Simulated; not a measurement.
Hf: stiffness from a series of strains

```xyz
2
Lattice="3.1967 0.0000 0.0000 -1.5983 2.7684 0.0000 0.0000 0.0000 5.0578" Properties=species:S:1:pos:R:3 pbc="T T T"
Hf    0.0000    1.8456    1.2645
Hf    1.5983    0.9228    3.7934
```

Atoms are numbered in the order listed.

The cell is COD entry 9008501, as deposited and not checked against the literature; nothing was relaxed.

Spin–orbit coupling is left out, though it moves levels of the heavy atoms by tenths of an eV or more.

Computed with DFT, PBE, all-electron LAPW, scalar-relativistic.

Numerical set-up: a Γ-centred 13×13×7 k mesh, Fermi–Dirac smearing of 0.05 eV, basis error target 0.5 meV/atom, no spin polarisation.

The strain is applied along the Cartesian axes of the cell as listed (γ is the engineering shear, twice εxy = εyz = εzx). Fractional coordinates are held (clamped ions).

σ is the change of stress from the unstrained cell, whose pressure is 0.80 GPa (positive in compression); in σ tension is positive, so slopes are stress–strain coefficients at that pressure. In a metal the k mesh adds noise.

Only quantities that a quadratic follows smoothly over the whole series are listed; rougher ones are left out.

```
      γ  σxy (GPa)  σyz (GPa)
-0.0300      -2.16      -1.60
-0.0200      -1.44      -1.06
-0.0100      -0.71      -0.52
 0.0000       0.00       0.00
 0.0200       1.36       0.99
 0.0300       1.97       1.45
```

Q: Fit the series and read off the stiffness at zero strain.

A: Least-squares fits y = p0 + p1 x + p2 x² to the rows give σxy (GPa): p1 = 69.2, p2 = -100; σyz (GPa): p1 = 51, p2 = -82.

Q: One run, at γ = 0.0100, is withheld. Predict its row.

A: The fits give 0.68, 0.50; the run gave 0.69, 0.50.

Timing: 7 timed runs behind this (inputs of 2 atoms) needed 58 s to 4.8 min of wall time each (median 2.1 min), on one thread of various Arm Neoverse and Intel Xeon processors. Launch command: `dft run input.yaml --threads 1 --pin off --max-ram 3072MiB --backend cpu --events-out ev --progress --plain --runs-dir out`. The hosts were shared with other jobs. The program was a development build.
